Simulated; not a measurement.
Runs of the program on ScS. It takes space group Fm-3m (No. 225, cubic). The conventional cell has a = 5.166 Å, b = 5.166 Å, c = 5.166 Å, α = 90.00°, β = 90.00°, γ = 90.00°. Sc (site symmetry m-3m) is surrounded by 6 S at 2.58 Å. S (site symmetry m-3m) has 6 Sc at 2.58 Å as nearest neighbours.

```tsv
task	level	cell	cutoff (eV)	smearing	gap on the mesh (eV)	pressure (GPa)	relaxed volume (Å³/atom)
single point	PBE	as given	221	gaussian 0.013 eV	none	3.1	-
relaxation of cell and atoms	PBE+D3(BJ)	relaxed	-	fermi-dirac 0.05 eV	-	0.0	17.04
single point	PBE	as given	221	gaussian 0.1 eV	none	3.1	-
relaxation of cell and atoms	PBEsol+D4	relaxed	-	fermi-dirac 0.05 eV	-	0.0	(a)
single point	PBE	as given	221	gaussian 0.027 eV	none	3.1	-
single point	PBE	as given	221	gaussian 0.016 eV	none	3.1	-
relaxation of cell and atoms	revPBE+D3(BJ)	relaxed	-	fermi-dirac 0.05 eV	-	0.0	16.73
single point	PBE	as given	221	gaussian 0.025 eV	none	3.1	-
relaxation of cell and atoms	PBEsol	relaxed	-	fermi-dirac 0.05 eV	-	0.0	17.04
relaxation of cell and atoms	BLYP+D4	relaxed	-	fermi-dirac 0.05 eV	-	0.0	17.38
single point	PBE	as given	221	gaussian 0.024 eV	none	3.1	-
relaxation of cell and atoms	PBE+D4	relaxed	-	fermi-dirac 0.05 eV	-	0.0	17.13
```

Alike in all rows: potentials or basis all-electron LAPW, scalar-relativistic; no spin polarisation; k mesh 9 × 9 × 9; basis error allowed 0.001 eV/atom.

Task: Estimate the missing entries.

Result: (a) 16.71.

A gap of «none» marks a metal or a gap under the smearing width.

Timing: 12 timed runs behind this (inputs of 2 atoms) took 3.9 to 14 s of wall time each (median 7.4 s), on one thread of Arm Neoverse V2 or Intel Xeon Platinum 8259CL (Skylake/Cascade Lake). For example: PBE single point (6 runs), 3.9 to 5 s each; PBE+D3(BJ) cell relaxation, 10 s; PBEsol cell relaxation, 12 s; BLYP+D4 cell relaxation, 14 s. The times give a sense of scale, and aren't a controlled comparison. The hosts were shared, and the program was a development build.
